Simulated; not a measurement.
**NMR crystallography of BeH₂: given against relaxed positions**

Start: an entry of the Crystallography Open Database (COD), atoms as given.

Space group Ibam (No. 72); a = 4.1600, b = 9.0820, c = 7.7070 Å.

```csv
site,Wyckoff,site symmetry,x,y,z
Be1,8j,..m,0.1253,0.1699,0.0000
Be5,4a,222,0.0000,0.0000,0.7500
H7,8j,..m,0.2823,0.3055,0.0000
H11,16k,1,0.6949,0.5895,0.3485
```

One atom of each set is listed; the run and its k-mesh use a cell of 18 atoms with edges of 6.31, 6.31, 6.31 Å.

Computed with an electronic-structure code: DFT, PBE, plane waves and PAW, scalar-relativistic, 420 eV cutoff, Γ-centred 8×8×8 k-points, Fermi–Dirac smearing 0.02 eV.

The largest force at the start is 0.64 eV/Å. Relaxing the ions at fixed cell moves them by 0.113 Å at most (atom 14, H) and 0.078 Å rms.

```
site  moved (Å)               first shell before           first shell after  V_zz before (10²¹ V/m²)  η before
 Be1      0.032               4 H at 1.39–1.44 Å               4 H at 1.44 Å                     0.15      0.47
 Be5      0.000                    4 H at 1.38 Å               4 H at 1.44 Å                    0.064      0.45
  H7      0.031  2 Be at 1.39–1.44 Å, angle 127°  2 Be at 1.44 Å, angle 126°                     1.49      0.32
 H11      0.113  2 Be at 1.38–1.41 Å, angle 130°  2 Be at 1.44 Å, angle 121°                     1.70      0.28
```

**Question.** How do the gradients change?

**Answer.** 

| site | V_zz after | η after | change of V_zz |
| --- | --- | --- | --- |
| Be1 | 0.045 | 0.96 | – |
| Be5 | -0.049 | 0.04 | -0.11 |
| H7 | 1.37 | 0.33 | -0.12 |
| H11 | 1.28 | 0.40 | -0.42 |

The largest change of V_zz along a kept axis is on H11, from 1.70 to 1.28. In per cent, |V_zz| changes by -24 to -8 on H (all sites that start above 0.5). V_zz changes sign on Be5 (same axis). On Be1 the largest principal value lies along another axis in the second run, so the two V_zz can't be compared directly.

Time and hardware: of two timed runs behind this (inputs of 18 atoms), the shorter took 42 s of wall time and the longer 2 min, on one thread of Arm Neoverse N1. Launch command: `dft run input.yaml --threads 1 --pin off --max-ram 2560MiB --backend cpu --events-out ev --progress --plain --runs-dir out`. The hosts were shared, and the program was a development build.
